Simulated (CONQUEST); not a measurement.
TePb:

```
CELL_PARAMETERS angstrom
4.56932 0.00000 0.00000
0.00000 4.56932 0.00000
0.00000 0.00000 6.46200
ATOMIC_POSITIONS crystal
Pb 0.00000 0.00000 0.00000
Pb 0.50000 0.50000 0.50000
Te 0.00000 0.00000 0.50000
Te 0.50000 0.50000 0.00000
```

Base run:

```yaml
Program: CONQUEST 1.3
Functional: PBE
Potentials_or_basis: PseudoDojo NC PBE, SZ, grid cutoff 120 Ha
k_mesh: 6 × 6 × 4
Occupations: fermi-dirac, width 0.05 eV
Spin: no spin polarisation
```

Its results: band gap on the k mesh 0.93 eV; pressure 5.6 GPa.

Task: The run is repeated on the same cell with these changes: potentials or basis from PseudoDojo NC PBE, SZ, grid cutoff 120 Ha to PseudoDojo NC PBE, DZP, grid cutoff 120 Ha. What comes out?

Result: Band gap on the k mesh 0.81 eV; pressure 2.4 GPa.

Caveats: spin-orbit coupling is left out, which as a rule narrows the gap of such compounds by several tenths of an eV; the basis of atomic orbitals isn't converged, which shifts pressures, moduli and gaps; the run breaks the cell's symmetry a little; the atomic basis is small (some runs); the box holds several primitive cells, so bands are folded and the points are those of the box's own zone (some runs).

A k mesh can miss the band edges.

Of two timed runs behind this (PBE single point), the shorter needed 14 s of wall time and the longer 42 s, on one thread of Intel Xeon Platinum 8488C (Sapphire Rapids). Launch command: `Conquest`. The hosts were shared, so the times are rough.
